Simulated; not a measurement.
Runs of the program on Rh. The structure is hexagonal, space group P6_3/mmc (No. 194). Conventional cell: a = 2.692 Å, b = 2.692 Å, c = 8.798 Å, α = 90.00°, β = 90.00°, γ = 120.00°. Rh (site symmetry -6m2) is surrounded by 12 Rh at 2.69 Å. Around Rh (site symmetry -3m) lie 12 Rh at 2.69 Å. This isn't the form of Rh at room conditions, which is fcc.

```csv
task,level,cutoff (eV),basis error allowed,pressure (GPa)
band structure,LDA,256,0.002 eV/atom,-11.6
single point,PBEsol,276,0.001 eV/atom,-5.6
band structure,PBEsol,257,0.002 eV/atom,-5.6
band structure,r2SCAN,257,0.002 eV/atom,(a)
```

Alike in all rows: potentials or basis all-electron LAPW, scalar-relativistic; no spin polarisation; cell as given; k mesh 11 × 11 × 3; smearing fermi-dirac 0.05 eV.

Q: Fill in the values left out.

A: (a) -1.1.

Not every run made on this cell is shown here.

Timing: 4 timed runs behind this (inputs of 4 atoms) took 23 to 26 s of wall time each, on 2 threads of Arm Neoverse V2 or Intel Xeon Platinum 8488C (Sapphire Rapids). The hosts were shared, so the times are rough. The program was a development build.
